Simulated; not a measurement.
Computed with DFT PBE, scalar-relativistic, plane waves, PAW. All cells share a 420 eV cutoff and Γ-centred k meshes spaced at most about 0.3 Å⁻¹ (about 0.25 or finer for metals, 2π included). No spin polarisation.

All energies are static (0 K, no zero-point motion).

Question: Order these relaxed structures of VH₂ by energy, lowest first, with the energy over the lowest of them.
1.

```cif
data_structure
_symmetry_space_group_name_H-M 'P4_2/mnm'
_symmetry_Int_Tables_number 136
_cell_length_a 3.9535
_cell_length_b 3.9535
_cell_length_c 2.7762
_cell_angle_alpha 90.000
_cell_angle_beta 90.000
_cell_angle_gamma 90.000
_cell_volume 43.39
loop_
_atom_site_label
_atom_site_type_symbol
_atom_site_symmetry_multiplicity
_atom_site_Wyckoff_symbol
_atom_site_fract_x
_atom_site_fract_y
_atom_site_fract_z
_atom_site_occupancy
V1 V 2 a 0.00000 0.00000 0.00000 1
H1 H 4 f 0.31243 0.31243 0.00000 1
```

2.

```cif
data_structure
_symmetry_space_group_name_H-M 'I4_1/amd:1'
_symmetry_Int_Tables_number 141
_cell_length_a 3.5569
_cell_length_b 3.5569
_cell_length_c 7.8324
_cell_angle_alpha 90.000
_cell_angle_beta 90.000
_cell_angle_gamma 90.000
_cell_volume 99.09
loop_
_atom_site_label
_atom_site_type_symbol
_atom_site_symmetry_multiplicity
_atom_site_Wyckoff_symbol
_atom_site_fract_x
_atom_site_fract_y
_atom_site_fract_z
_atom_site_occupancy
V1 V 4 a 0.00000 0.00000 0.00000 1
H1 H 8 e 0.00000 0.00000 0.22532 1
```

Answer: 1 (0 meV/atom), 2 (61 meV/atom). Forms: cell 1 rutile type, P4_2/mnm; cell 2 anatase type, I4_1/amd. Counting H atoms around V (those within 1.25 times the shortest such distance or 1.15 times the sum of covalent radii): cell 1 has V 6; cell 2 has V 6. Both come from invented guesses. The lowest form computed isn't among them: it has the fluorite type, space group Fm-3m (No. 225), 6.2 Å³/atom, is reached from a cell as deposited in COD and lies 243 meV/atom below the best shown. Even the lowest of the cells shown lies +0.03 eV/atom against the elements.

With hydrogen, zero-point motion can shift such differences by 10 meV/atom or more. Cells relaxed within their symmetry can be saddle points. Some candidate types were left out of the draw beforehand, so a known form may be missing.
